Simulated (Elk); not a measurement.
## Core levels of MgI₂

```
CELL_PARAMETERS angstrom
4.19568 0.00000 0.00000
-2.09784 3.63357 0.00000
0.00000 0.00000 7.10573
ATOMIC_POSITIONS crystal
Mg 0.00000 0.00000 0.00000
I 0.33333 0.66667 0.23408
I 0.66667 0.33333 0.76592
```

Atom numbers follow the list: Mg1, I2, I3.

Structure from Materials Project entry mp-23205 (possibly hypothetical), not relaxed further.

The calculation used Elk 11.2.3 with local patches, DFT, PBE, all-electron APW+lo, Dirac cores, scalar-relativistic bands.

Settings: a Γ-centred 7×7×4 k mesh, Fermi–Dirac smearing of 0.0136 eV, R·Kmax = 8 on the mean sphere radius, lmax = 10, no spin polarisation; Elk's stock basis has no local orbital for empty d or f shells, so empty levels can lie too high; no run of a second program bears this one out, and levels, gaps and moments can depend on Elk's basis and start.

Levels are Kohn–Sham eigenvalues in eV below the valence-band top. Cores are solved by the Dirac equation on point nuclei, without Breit or QED terms; the bands are scalar-relativistic. These are initial-state values: measured binding energies are usually larger (except deep s levels of the heaviest atoms), while splittings and shifts carry over better.

I2 (sphere radius 2.60 bohr, 50.98 e inside): 1s 32954.4, 2s 5084.3, 2p1/2 4769.7, 2p3/2 4471.0, 3s 1020.86, 3p1/2 890.85, 3p3/2 834.63, 3d3/2 605.67, 3d5/2 593.85, 4s 173.71, 4p1/2 128.35, 4p3/2 117.40

(1) List the core levels of Mg1.

Answers

(1) 1s 1254.94.

The Elk run behind this (3 atoms in its input) took 85 s of wall time on one thread (processor not recorded).
